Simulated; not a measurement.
Sensitivity of the gradients in CuS to the input

This input was run with an electronic-structure code:

```yaml
crystal:
  lattice:
    - [1.8815, -3.284, 0.0]
    - [1.8815, 3.284, 0.0]
    - [0.0, 0.0, 16.225]
  atoms:
    - { symbol: Cu, position: [0.6377, 0.3623, 0.75], spin: 1.0 }
    - { symbol: Cu, position: [0.3623, 0.6377, 0.25], spin: 1.0 }
    - { symbol: Cu, position: [0.6628, 0.3372, 0.107], spin: 1.0 }
    - { symbol: Cu, position: [0.3372, 0.6628, 0.607], spin: 1.0 }
    - { symbol: Cu, position: [0.3372, 0.6628, 0.893], spin: 1.0 }
    - { symbol: Cu, position: [0.6628, 0.3372, 0.393], spin: 1.0 }
    - { symbol: S, position: [0.6932, 0.3068, 0.25] }
    - { symbol: S, position: [0.3068, 0.6932, 0.75] }
    - { symbol: S, position: [0.9992, 0.0008, 0.0627] }
    - { symbol: S, position: [0.0008, 0.9992, 0.5627] }
    - { symbol: S, position: [0.0008, 0.9992, 0.9373] }
    - { symbol: S, position: [0.9992, 0.0008, 0.4373] }
magnetization:
  spin_polarized: true
kpoints:
  mp_grid: { grid: [14, 14, 3] }
scf:
  occupations: { method: fermi_dirac, width: 0.05 }
  mixing: { preconditioner: local_kerker }
hamiltonian:
  xc: pbe
  pseudopotentials: { kind: paw }
  hubbard: { sites: [{ species: Cu, l: d, u_eff: 3.0 }], double_counting: fll }
output:
  forces: true
  stress: true
  populations: true
  efg:
    quadrupole_moments_barn: { Cu: -0.22, S: -0.0694 }
    contact_densities: true
  write_density: true
  write_potential: true
  elf: true
  volumetric_format: npy
```

```sh
dft run input.yaml --threads 4 --pin off --max-ram 10240MiB --backend cpu --events-out ev --progress --plain --runs-dir out
```

It converged. Of its output the block on the nuclei alone is shown, without the SCF iterations, energies, forces and stress (one atom of each set):

```
--- PAW observables at the nuclei: V_zz in 10²¹ V/m², potentials from the cell's mean, atoms counted from 1 ---
  atom   1  Cu V_zz =    +5.555936   η = 0.0049   by run symmetry: allowed   C_q = -29.5552 MHz
            electrostatic potential = -3756.005559 V   contact ρ = 147556.953812 e/Å³   contact ρ_s (e/Å³): all electrons -0.000020, valence -0.000017
  atom   3  Cu V_zz =    -0.711044   η = 0.8402   by run symmetry: allowed   C_q = +3.7825 MHz
            electrostatic potential = -3755.927665 V   contact ρ = 147549.935081 e/Å³   contact ρ_s (e/Å³): all electrons -0.000012, valence -0.000012
  atom   7  S  V_zz =    +0.416854   η = 0.2354   by run symmetry: allowed   C_q = -0.6995 MHz
            electrostatic potential = -1634.186064 V   contact ρ = 19764.111867 e/Å³   contact ρ_s (e/Å³): all electrons +0.000014, valence +0.000014
  atom   9  S  V_zz =   +18.701565   η = 0.0182   by run symmetry: allowed   C_q = -31.3828 MHz
            electrostatic potential = -1633.310235 V   contact ρ = 19769.095426 e/Å³   contact ρ_s (e/Å³): all electrons +0.000006, valence +0.000006
```

(1) Can these gradients be trusted, and how do they compare with a run on standard settings?

## Answers

(1) As results of these settings, within the limits told below. Against the standard input the change is `hamiltonian.hubbard`: not typed → {sites: [{species: Cu, l: d, u_eff: 3.0}], double_counting: fll}; `scf.mixing.preconditioner`: not typed → local_kerker. A site carries the number of its first atom; V_zz in 10²¹ V/m².

| site | V_zz standard | η standard | V_zz here | η here |
| --- | --- | --- | --- | --- |
| Cu1 | 4.54 | 0.04 | 5.56 | 0.00 |
| Cu3 | -0.66 | 0.82 | -0.71 | 0.84 |
| S7 | 1.09 | 0.20 | 0.42 | 0.24 |
| S9 | 18.48 | 0.02 | 18.70 | 0.02 |

The largest change of V_zz is on Cu1, from 4.54 to 5.56. In per cent, |V_zz| changes by +22 on Cu, +1 on S (all sites that start above 2). SCF iterations: 18 and 16. New warnings: filled band counts differ across k points.

On the reference run: At this cell the principal stresses reach 6 GPa in size with PBE, which can matter for small gradients. The largest force is 1.0 eV/Å, so the atoms aren't at the calculated equilibrium and relaxing them would move these values. The run finds no gap above 0.1 eV (a metal, or nearly one), so the gradients can move by 10 % or more with the k-mesh. The start moments die out, and the run ends without spin.

Run times: two timed runs behind this (inputs of 12 atoms) needed 92 s of wall time each, on 4 threads of Intel Xeon Platinum 8375C (Ice Lake). The hosts were shared, so the times are rough. The program was a development build.
